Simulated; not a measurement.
EuGa4: the effect of strain

The system is EuGa4.

```xyz
5
Lattice="-2.2100 2.2100 5.1456 2.2100 -2.2100 5.1456 2.2100 2.2100 -5.1456" Properties=species:S:1:pos:R:3 pbc="T T T"
Eu    0.0000    0.0000    0.0000
Ga    0.0000    0.0000    6.3805
Ga    0.0000    0.0000    3.9107
Ga    2.2100    0.0000    2.5728
Ga    0.0000    2.2100    2.5728
```

Alike in all runs:

```yaml
Program: an electronic-structure code
Task: band structure
Functional: PBEsol
Potentials_or_basis: built-in PAW
Cutoff: "420 eV (not typed: the program's choice for these potentials)"
k_mesh: 7 × 7 × 7
Occupations: fermi-dirac, width 0.05 eV
Spin: collinear spin, ferromagnetic start
Starting_moments: "[7.0, 0.0, 0.0, 0.0, 0.0] μB"
Kind_of_strain: uniaxial
Path: "[[\"G\", \"X\", \"Y\", \"S\", \"G\", \"Z\", \"S1\", \"N\", \"P\", \"Y1\", \"Z\"], [\"X\", \"P\"]]"
Points_for_each_segment_of_the_path: 14
```

```tsv
strain	pressure (GPa)	moment (μB)	largest force (eV/Å)
-0.04	?	?	?
-0.02	-2.4	6.87	0.27
-0.01	-2.9	6.87	0.31
0	-3.4	6.88	0.34
0.01	-3.8	6.89	0.36
0.02	-4.2	6.90	0.37
0.04	-4.9	6.93	0.37
```

Task: What does the run with strain -0.04 give?

Result: Pressure -1.2 GPa; moment 6.86 μB; largest force 0.17 eV/Å.

Worked out: A parabola through the other rows of the pressure, of slope -59.4 GPa per unit of strain there, extrapolates to -1.3 GPa, against the run's -1.2. A straight line through the other rows of the moment, of slope 1.03 μB per unit of strain, extrapolates to 6.84 μB, against the run's 6.86. A parabola through the other rows of the largest force, of slope 6.05 eV/Å per unit of strain there, extrapolates to 0.17 eV/Å, against the run's 0.17.

Caveats: the PAW data sets come from PBE, with cores solved anew for the run's functional, which leaves a small shift of forces and pressure.

Cost: 7 timed runs behind this (PBEsol band structure; inputs of 5 atoms) took 17 to 23 s of wall time each (median 19 s), on 2 threads of Intel Xeon 6975P-C (Granite Rapids). Launch command: `dft run input.yaml --threads 2 --pin off --max-ram 5632MiB --backend cpu --events-out ev --progress --plain --runs-dir out`. The hosts were shared, and the program was a development build.
